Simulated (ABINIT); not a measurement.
Wanted: the native input for an ABINIT 10.8.3 (patched build) run.

```
Task                                            : band structure
Functional                                      : PW91
Potentials or basis                             : JTH PAW PBE v2.0
Cutoff                                          : 680 eV
k mesh                                          : 9 × 9 × 9
Occupations                                     : fermi-dirac, width 0.05 eV
Spin                                            : no spin polarisation
Fine-grid cutoff                                : 1278.94 eV
Exchange and correlation inside the PAW spheres : full angular mesh (pawxcdev 0, this build's default; the released program takes 1)
```

LuH2:

```
CELL_PARAMETERS angstrom
0.00000 2.51650 2.51650
2.51650 0.00000 2.51650
2.51650 2.51650 0.00000
ATOMIC_POSITIONS crystal
Lu 0.00000 0.00000 0.00000
H 0.75000 0.75000 0.75000
H 0.25000 0.25000 0.25000
```

The input as run:

run.abi

```
# Datasets: ground state, then fixed potential
ndtset 2

# Pseudopotentials
pp_dirpath "./"
pseudos "Lu.GGA_PBE-JTH.xml, H.GGA_PBE-JTH.xml"

# Structure
acell 3*1.0
rprim
     0.0000000000     4.7554957926     4.7554957926
     4.7554957926     0.0000000000     4.7554957926
     4.7554957926     4.7554957926     0.0000000000
ntypat 2
znucl 71 1
natom 3
typat 1 2 2
xred
     0.0000000000     0.0000000000     0.0000000000
     0.7500000000     0.7500000000     0.7500000000
     0.2500000000     0.2500000000     0.2500000000

# Plane-wave basis
ecut 25.0
pawecutdg 47.0

# Exchange and correlation
ixc -109134

# Bands and occupations
occopt 3
tsmear 0.05 eV

# SCF cycle
nstep 100

# Output
iomode 3
prtwf 0
prteig 0
prtebands 0
enunit 1
prtden1 1

# Dataset 1
kptopt1 1
ngkpt1 9 9 9
nshiftk1 1
shiftk1 0.0 0.0 0.0
nband1 18
tolvrs1 1.0e-9

# Dataset 2: bands along G-X-W-K-G-L-U-W-L-K
iscf2 -2
getden2 1
nband2 24
nbdbuf2 4
tolwfr2 1.0e-11
kptopt2 -9
ndivsm2 6
prteig2 1
prtvol2 -3
kptbounds2
     0.0000000000     0.0000000000     0.0000000000
     0.5000000000     0.0000000000     0.5000000000
     0.5000000000     0.2500000000     0.7500000000
     0.3750000000     0.3750000000     0.7500000000
     0.0000000000     0.0000000000     0.0000000000
     0.5000000000     0.5000000000     0.5000000000
     0.6250000000     0.2500000000     0.6250000000
     0.5000000000     0.2500000000     0.7500000000
     0.5000000000     0.5000000000     0.5000000000
     0.3750000000     0.3750000000     0.7500000000
```

Potentials or basis: JTH PAW PBE v2.0.

The run is started by

```sh
$ abinit run.abi > log 2>&1
```

It gave:

```
Pressure                                              : -0.9 GPa
Band gap on the k mesh                                : none (metal or under the smearing width)
Valence electrons inside the program's atomic spheres : Lu 22.74; H 0.47
```

Caveat: the PAW data sets were made with another functional, which shifts forces and pressure a little; spin-orbit coupling is left out, which moves the levels of the heavy elements.

Run time: 3.1 min on 1 thread of Arm Neoverse V1, with other jobs on the host, peak memory 0.17 GiB.
